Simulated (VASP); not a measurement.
# K2S in VASP: relaxation of the atoms with PBE+D3

Aim: the relaxation of the atoms of K2S with PBE+D3.

Program: VASP 6.6.1. These are calculated values, not measurements. Logs are shortened: lines on timing, memory, paths and dates and some standing lists are left out, and cuts for length are marked.

## Step 1: The undisturbed slab

The cell holds a slab with vacuum, 9 atoms: a = 5.226 Å, b = 5.226 Å, c = 25.668 Å, α = 90.00°, β = 90.00°, γ = 120.00°.

## Step 2: Relaxation of the atoms, PBE+D3 (the (1 1 1) slab of K2S, cut from the database cell, not relaxed)

The input, INCAR:

```
SYSTEM = K2S
ALGO = Normal
DIPOL = 0.5 0.5 0.500
EDIFF = 1E-6
EDIFFG = -0.01
ENCUT = 520
GGA = PE
IBRION = 2
IDIPOL = 3
ISIF = 2
ISMEAR = 0
IVDW = 11
LASPH = .TRUE.
LCHARG = .FALSE.
LDIPOL = .TRUE.
LREAL = .FALSE.
LWAVE = .FALSE.
NELM = 100
NSW = 40
PREC = Accurate
SIGMA = 0.05
```

The input, KPOINTS:

```
k-points
0
G
  6 6 1
  0 0 0
```

The input, POSCAR:

```
K2S
1.0
    5.2262262197      0.0000000000      0.0000000000
   -2.6131131099      4.5260446722      0.0000000000
    0.0000000000      0.0000000000     25.6679895990
K S
6 3
Selective dynamics
Direct
    0.0000000000      0.0000000000      0.2921927318  F F F
    0.3333333333      0.6666666667      0.3753156391  F F F
    0.6666666667      0.3333333333      0.4584385464  F F F
    0.0000000000      0.0000000000      0.5415614536  T T T
    0.3333333333      0.6666666667      0.6246843609  T T T
    0.6666666667      0.3333333333      0.7078072682  T T T
    0.6666666667      0.3333333333      0.3337541854  F F F
    0.3333333333      0.6666666667      0.5000000000  T T T
    0.0000000000      0.0000000000      0.6662458146  T T T
```

Potentials or basis: VASP PAW PBE potentials, release 64 (K_sv, S).

Command:

```console
$ cat potpaw_PBE.64/K_sv/POTCAR potpaw_PBE.64/S/POTCAR > POTCAR
$ mpirun -np 1 vasp_std > vasp.out
```

OUTCAR:

```text
SYSTEM = K2S
   EDIFF = 1E-6
   EDIFFG = -0.01
   ENCUT = 520
   GGA = PE
   IBRION = 2
   ISIF = 2
   ISMEAR = 0
   IVDW = 11
   LASPH = .TRUE.
   LREAL = .FALSE.
   NELM = 100
   NSW = 40
   PREC = Accurate
 IVDW          = 11

 ion  position               nearest neighbor table
   1  0.000  0.000  0.292-   7 3.20   7 3.20   7 3.20   2 3.70   2 3.70   2 3.70
   2  0.333  0.667  0.375-   8 3.20   7 3.20   7 3.20   7 3.20   3 3.70   3 3.70   1 3.70   1 3.70
                             1 3.70   3 3.70
   3  0.667  0.333  0.458-   8 3.20   8 3.20   8 3.20   7 3.20   4 3.70   4 3.70   4 3.70   2 3.70
                             2 3.70   2 3.70
   4  0.000  0.000  0.542-   8 3.20   8 3.20   8 3.20   9 3.20   3 3.70   3 3.70   3 3.70   5 3.70
                             5 3.70   5 3.70
   5  0.333  0.667  0.625-   8 3.20   9 3.20   9 3.20   9 3.20   6 3.70   6 3.70   4 3.70   4 3.70
                             4 3.70   6 3.70
   6  0.667  0.333  0.708-   9 3.20   9 3.20   9 3.20   5 3.70   5 3.70   5 3.70
   7  0.667  0.333  0.334-   1 3.20   1 3.20   1 3.20   2 3.20   2 3.20   2 3.20   3 3.20
   8  0.333  0.667  0.500-   2 3.20   5 3.20   3 3.20   3 3.20   4 3.20   4 3.20   4 3.20   3 3.20

   9  0.000  0.000  0.666-   6 3.20   6 3.20   6 3.20   5 3.20   5 3.20   5 3.20   4 3.20

  LATTYP: Found a hexagonal cell.
 ALAT       =     5.2262262197
 C/A-ratio  =     4.9113812759

  Lattice vectors:

 A1 = (   5.2262262197,   0.0000000000,   0.0000000000)
 A2 = (  -2.6131131099,   4.5260446722,   0.0000000000)
 A3 = (   0.0000000000,   0.0000000000,  25.6679895990)

Analysis of symmetry for initial positions (statically):
=====================================================================
 Subroutine PRICEL returns:
 Original cell was already a primitive cell.

 Routine SETGRP: Setting up the symmetry group for a
 hexagonal supercell.

 Subroutine GETGRP returns: Found 12 space group operations
 (whereof  6 operations were pure point group operations)
 out of a pool of 24 trial point group operations.

The static configuration has the point symmetry C_3v.
 The point group associated with its full space group is D_3d.

Analysis of symmetry for dynamics (positions and initial velocities):
=====================================================================
 Subroutine PRICEL returns:
 Original cell was already a primitive cell.

 Routine SETGRP: Setting up the symmetry group for a
 hexagonal supercell.

 Subroutine GETGRP returns: Found 12 space group operations
 (whereof  6 operations were pure point group operations)
 out of a pool of 24 trial point group operations.

The dynamic configuration has the point symmetry C_3v.
 The point group associated with its full space group is D_3d.

Analysis of constrained symmetry for selective dynamics:
=====================================================================
 Subroutine PRICEL returns:
 Original cell was already a primitive cell.

 Routine SETGRP: Setting up the symmetry group for a
 hexagonal supercell.

 Subroutine GETGRP returns: Found  6 space group operations
 (whereof  6 operations were pure point group operations)
 out of a pool of 24 trial point group operations.

The constrained configuration has the point symmetry C_3v.

 Subroutine INISYM returns: Found  6 space group operations
 (whereof  6 operations are pure point group operations),
 and found     1 'primitive' translations

----------------------------------------------------------------------------------------

                                     Primitive cell

  volume of cell :     607.1540

  direct lattice vectors                    reciprocal lattice vectors
     5.226226220  0.000000000  0.000000000     0.191342655  0.110471733  0.000000000
    -2.613113110  4.526044672  0.000000000     0.000000000  0.220943467  0.000000000
     0.000000000  0.000000000 25.667989599     0.000000000  0.000000000  0.038959031

  length of vectors
     5.226226220  5.226226220 25.667989599     0.220943467  0.220943467  0.038959031

  position of ions in fractional coordinates (direct lattice)
     0.000000000  0.000000000  0.292192732
     0.333333333  0.666666667  0.375315639
     0.666666667  0.333333333  0.458438546
     0.000000000  0.000000000  0.541561454
     0.333333333  0.666666667  0.624684361
     0.666666667  0.333333333  0.707807268
     0.666666667  0.333333333  0.333754185
     0.333333333  0.666666667  0.500000000
     0.000000000  0.000000000  0.666245815

  ion indices of the primitive-cell ions
   primitive index   ion index
                 1           1
                 2           2
                 3           3
                 4           4
                 5           5
                 6           6
                 7           7
                 8           8
                 9           9

----------------------------------------------------------------------------------------

 KPOINTS: k-points

Automatic generation of k-mesh.
 Grid dimensions read from file:
 generate k-points for:    6    6    1

 Generating k-lattice:

  Cartesian coordinates                     Fractional coordinates (reciprocal lattice)
     0.031890442  0.018411956  0.000000000     0.166666667  0.000000000  0.000000000
     0.000000000  0.036823911  0.000000000     0.000000000  0.166666667  0.000000000
     0.000000000  0.000000000  0.038959031     0.000000000  0.000000000  1.000000000

  Length of vectors
     0.036823911  0.036823911  0.038959031

  Shift w.r.t. Gamma in fractional coordinates (k-lattice)
     0.000000000  0.000000000  0.000000000

 Subroutine IBZKPT returns following result:
 ===========================================

 Found      7 irreducible k-points:

 Following reciprocal coordinates:
            Coordinates               Weight
  0.000000  0.000000  0.000000      1.000000
  0.166667  0.000000  0.000000      6.000000
  0.333333  0.000000  0.000000      6.000000
  0.500000  0.000000  0.000000      3.000000
  0.166667  0.166667  0.000000      6.000000
  0.333333  0.166667  0.000000     12.000000
  0.333333  0.333333  0.000000      2.000000
   k-points           NKPTS =      7   k-points in BZ     NKDIM =      7   number of bands    NBANDS=     43
   number of dos      NEDOS =    301   number of ions     NIONS =      9
   total plane-waves  NPLWV = 307200
   dimension x,y,z NGX =    40 NGY =   40 NGZ =  192
   dimension x,y,z NGXF=    80 NGYF=   80 NGZF=  384
   ions per type =               6   3
   NGX,Y,Z   is equivalent  to a cutoff of  12.72, 12.72, 12.44 a.u.
   NGXF,Y,Z  is equivalent  to a cutoff of  25.45, 25.45, 24.87 a.u.
 SYSTEM =  K2S
   PREC   = accura    normal or accurate (medium, high low for compatibility)
   ISTART =      0    job   : 0-new  1-cont  2-samecut
   ICHARG =      2    charge: 1-file 2-atom 10-const
   ISPIN  =      1    spin polarized calculation?
   LNONCOLLINEAR =      F non collinear calculations
   LSORBIT =      F    spin-orbit coupling
   LASPH  =      T    aspherical Exc in radial PAW
   ENCUT  =  520.0 eV  38.22 Ry    6.18 a.u.   9.72  9.72 47.73*2*pi/ulx,y,z
   NELM   =    100;   NELMIN=  2; NELMDL= -5     # of ELM steps
   EDIFF  = 0.1E-05   stopping-criterion for ELM
   LREAL  =      F    real-space projection
   EDIFFG = -.1E-01   stopping-criterion for IOM
   NSW    =     40    number of steps for IOM
   IBRION =      2    ionic relax: 0-MD 1-quasi-New 2-CG
   NFREE  =      1    steps in history (QN), initial steepest desc. (CG)
   ISIF   =      2    stress and relaxation
   ISYM   =      2    0-nonsym 1-usesym 2-fastsym
   POTIM  = 0.5000    time-step for ionic-motion
   TEBEG  =    0.0;   TEEND  =   0.0 temperature during run
   PSTRESS=    0.0 pullay stress
   NELECT =      72.0000    total number of electrons
   NUPDOWN=      -1.0000    fix difference up-down
   EMIN   =  10.00;   EMAX   =-10.00  energy-range for DOS
   EFERMI =   0.00;   METHOD = LEGACY
   ISMEAR =     0;   SIGMA  =   0.05  broadening in eV -4-tet -1-fermi 0-gaus
   EFERMI_NEDOS =   21; number of points for ismear=-14 and -15
   IALGO  =     38    algorithm
   IMIX   =      4    mixing-type and parameters
     AMIX     =   0.40;   BMIX     =  1.00
     AMIX_MAG =   1.60;   BMIX_MAG =  1.00
  volume/ion in A,a.u.               =      67.46       455.25
  Fermi-wavevector in a.u.,A,eV,Ry     =   0.804302  1.519911  8.801641  0.646902
  Thomas-Fermi vector in A             =   1.912333
   LORBIT       =      0    0 simple, 1 ext, 2 COOP (PROOUT), +10 PAW based schemes
   GGA     = PE    functional components
   LHFCALC =     F    Hartree Fock is set to
   AEXX    =    0.0000 exact exchange contribution
   IVDW    =    11    specifies the selected vdW correction
   LEPSILON=     F    determine dielectric tensor
   LRPA    =     F    only Hartree local field effects (RPA)
 conjugate gradient relaxation of ions
 non-spin polarized calculation
 Gauss-broadening in eV      SIGMA  =   0.05
  energy-cutoff  :      520.00
  volume of cell :      607.15
 maximum number of plane-waves:     16406
 NGX is ok and might be reduce to    40
   NGX = 19   NGY = 19   NGZ = 95

--------------------------------------- Ionic step        1  -------------------------------------------

 number of electron      71.9999999 magnetization

 dipolmoment           0.000000      0.000000     -0.000000 electrons x Angstroem

 Free energy of the ion-electron system (eV)
  ---------------------------------------------------
  ext. energy  EPLUGINS =         0.00000000
  ---------------------------------------------------
  free energy    TOTEN  =       -27.75346323 eV

  energy without entropy =      -27.75346323  energy(sigma->0) =      -27.75346323

------------------------ aborting loop because EDIFF is reached ----------------------------------------

 Edisp (eV)   -1.27675

 E8    (eV) :    -0.8704

  FORCE on cell =-STRESS in cart. coord.  units (eV):
  Direction    XX          YY          ZZ          XY          YZ          ZX
  --------------------------------------------------------------------------------------
  -------------------------------------------------------------------------------------
  Total      -1.27676    -1.27676     0.28036     0.00000    -0.00000    -0.00000
  in kB      -3.36917    -3.36917     0.73983     0.00000    -0.00000    -0.00000
  external pressure =       -2.00 kB  Pullay stress =        0.00 kB
[... 118 lines left out ...]
  FREE ENERGIE OF THE ION-ELECTRON SYSTEM (eV)
  ---------------------------------------------------
  free  energy   TOTEN  =       -29.0321119833 eV

  energy  without entropy=      -29.0321119833  energy(sigma->0) =      -29.03211198

[... ionic steps 4 to 7 ...]

--------------------------------------- Ionic step        8  -------------------------------------------

 number of electron      72.0000000 magnetization

------------------------ aborting loop because EDIFF is reached ----------------------------------------

 Edisp (eV)   -1.27755

 E8    (eV) :    -0.8717
[... 83 lines left out ...]
  energy  without entropy=      -29.0326409199  energy(sigma->0) =      -29.03264092

--------------------------------------- Ionic step       10  -------------------------------------------

 number of electron      72.0000000 magnetization

 dipolmoment           0.000000      0.000000      0.014384 electrons x Angstroem

 Free energy of the ion-electron system (eV)
  ---------------------------------------------------
  ext. energy  EPLUGINS =         0.00000000
  ---------------------------------------------------
  free energy    TOTEN  =       -27.75544664 eV

  energy without entropy =      -27.75544664  energy(sigma->0) =      -27.75544664

 E-fermi :  -1.3821     XC(G=0):  -4.1419

 val. band max:       -1.7066093950   @ k =   0.3333   0.3333   0.0000
 cond. band min:       0.3320453459   @ k =   0.0000   0.0000   0.0000
 fundamental gap:      2.0386547409
 Fermi energy:        -1.3821331008

 k-point     1 :       0.0000    0.0000    0.0000
  band No.  band energies     occupation
      1     -31.5138      2.00000
      2     -31.4071      2.00000
      3     -30.9770      2.00000
      4     -30.9522      2.00000
      5     -30.9144      2.00000
      6     -30.9007      2.00000
[... 311 lines left out ...]
     42       2.7406      0.00000
     43       2.9191      0.00000

------------------------ aborting loop because EDIFF is reached ----------------------------------------

 vacuum level on the upper side and lower side of the slab       (xc-potential included)        -0.172        -0.236

 Edisp (eV)   -1.27725

 E8    (eV) :    -0.8716

  FORCE on cell =-STRESS in cart. coord.  units (eV):
  Direction    XX          YY          ZZ          XY          YZ          ZX
  --------------------------------------------------------------------------------------
  -------------------------------------------------------------------------------------
  Total      -1.34547    -1.34547     0.20336     0.00000    -0.00000    -0.00000
  in kB      -3.55048    -3.55048     0.53662     0.00000    -0.00000    -0.00000
  external pressure =       -2.19 kB  Pullay stress =        0.00 kB
[... 24 lines left out ...]
  FREE ENERGIE OF THE ION-ELECTRON SYSTEM (eV)
  ---------------------------------------------------
  free  energy   TOTEN  =       -29.0326976165 eV

  energy  without entropy=      -29.0326976165  energy(sigma->0) =      -29.03269762

 reached required accuracy - stopping structural energy minimisation

 vacuum level on the upper side and lower side of the slab         1.258         1.190
```

Wall time 12 min (1 thread of Intel Xeon 6975P-C (Granite Rapids), shared host); peak memory 0.77 GiB.

What came out:

```
Free energy                : -29.0327 eV
Energy gained by relaxing  : 0.3 meV/atom
Ionic steps                : 10
Band gap on the k mesh     : 2.04 eV, indirect (least direct gap 2.13 eV)
Dispersion energy per atom : -0.142 eV
```

Step by step:
```tsv
step	energy change (eV)	largest force (eV/Å)	pressure (GPa)
1	0.0000	0.1026	-0.20
2	-0.0007	0.1028	-0.20
3	-0.0019	0.1032	-0.20
4	-0.0020	0.1026	-0.21
5	-0.0020	0.1024	-0.21
6	-0.0021	0.1021	-0.21
7	-0.0023	0.1016	-0.21
8	-0.0023	0.1017	-0.21
9	-0.0024	0.1021	-0.22
10	-0.0025	0.1020	-0.22
```

Final structure:
```
K S
1.0
     5.22623    0.00000    0.00000
    -2.61311    4.52604    0.00000
     0.00000    0.00000   25.66799
K S
6 3
Cartesian
  0.0000 0.0000 7.5000
  0.0000 3.0174 9.6336
  2.6131 1.5087 11.7672
  5.2262 0.0000 13.9059
  0.0000 3.0174 16.0138
  2.6131 1.5087 18.1930
  2.6131 1.5087 8.5668
  0.0000 3.0174 12.8295
  0.0000 0.0000 17.1343
```

Levels at points of the mesh, in eV from the valence-band top:
| k point | band 33 | band 34 | band 35 | band 36 | band 37 | band 38 | band 39 | band 40 |
| --- | --- | --- | --- | --- | --- | --- | --- | --- |
| (0.00, 0.00, 0.00) | -0.17 | -0.17 | -0.09 | -0.09 | 2.04 | 2.24 | 2.88 | 3.54 |
| (0.50, 0.00, 0.00) | -0.11 | -0.08 | -0.02 | -0.01 | 3.53 | 3.73 | 3.86 | 3.93 |
